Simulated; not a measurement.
The system is EuZn2P2.

```
Eu Zn P
1.0
     4.06419    0.00000    0.00000
    -2.03209    3.51969    0.00000
     0.00000    0.00000    6.91073
Eu Zn P
1 2 2
Direct
  0.00000 0.00000 0.00000
  0.33333 0.66667 0.63406
  0.66667 0.33333 0.36594
  0.33333 0.66667 0.27023
  0.66667 0.33333 0.72977
```

The cell is a database's computed one.

Alike in all runs: program unnamed; functional PBE; potentials or basis built-in PAW; cutoff 420 eV (not typed: the program's choice for these potentials); k mesh 6 × 6 × 4; occupations fermi-dirac, width 0.05 eV.

**Question.** Only the start or the spin constraint differs. Which run ends lowest in energy?
A. collinear spin, ferromagnetic start of up to 3.5 μB; fixed moment 3.5
B. collinear spin, ferromagnetic start of up to 5.2 μB; fixed moment 5.2
C. collinear spin, ferromagnetic start of up to 1.8 μB; fixed moment 1.8
D. collinear spin, ferromagnetic start of up to 8.8 μB; fixed moment 8.8
E. collinear spin, ferromagnetic start of up to 10.5 μB; fixed moment 10.5
F. collinear spin, ferromagnetic start of up to 7 μB; fixed moment 7

**Answer.** F.

| start | free energy over the lowest (meV/atom) | net moment (μB) | site or absolute moments (μB) | gap |
| --- | --- | --- | --- | --- |
| collinear spin, ferromagnetic start of up to 8.8 μB; fixed moment 8.8 | 397.0 | 8.80 | Eu +6.94; Zn +0.09; P +0.24 | - |
| collinear spin, ferromagnetic start of up to 7 μB; fixed moment 7 | 0.0 | 7.00 | Eu +6.73; Zn +0.00; P -0.02 | - |
| collinear spin, ferromagnetic start of up to 5.2 μB; fixed moment 5.2 | 267.3 | 5.20 | Eu +6.24; Zn -0.07; P -0.15 | - |
| collinear spin, program default start; fixed moment 0 | 1401.5 | 0.00 | - | - |
| collinear spin, ferromagnetic start of up to 10.5 μB; fixed moment 10.5 | 986.6 | 10.50 | Eu +7.08; Zn +0.18; P +0.49 | - |
| collinear spin, ferromagnetic start of up to 1.8 μB; fixed moment 1.8 | 893.0 | 1.80 | Eu +2.12; Zn -0.02; P -0.02 | - |
| collinear spin, ferromagnetic start of up to 14 μB; fixed moment 14 | 2591.3 | 14.00 | Eu +7.32; Zn +0.39; P +1.01 | - |
| collinear spin, ferromagnetic start of up to 3.5 μB; fixed moment 3.5 | 764.4 | 3.50 | Eu +5.38; Zn -0.11; P -0.26 | - |

All polarised runs hold their moment fixed, so the table maps the energy against it. A still lower state may exist.

Caveats: spin-orbit coupling is left out, which moves the levels of the heavy elements; the total moment is fixed, so each spin has its own Fermi level; without U or exact exchange the f levels are misplaced, which can close gaps and shift moments and volumes; a cell with one magnetic atom can't hold antiferromagnetic order, which such compounds often take (some runs); the magnetic or orbital state may not be the lowest (some runs).

Time and hardware: 8 timed runs behind this (PBE single point; inputs of 5 atoms) took 2.6 to 5.2 s of wall time each (median 3.3 s), on 2 threads of AMD EPYC 9R45 (Zen 5). Launch command: `dft run input.yaml --threads 2 --pin off --max-ram 5632MiB --backend cpu --events-out ev --progress --plain --runs-dir out`. The hosts were shared with other jobs. The program was a development build.
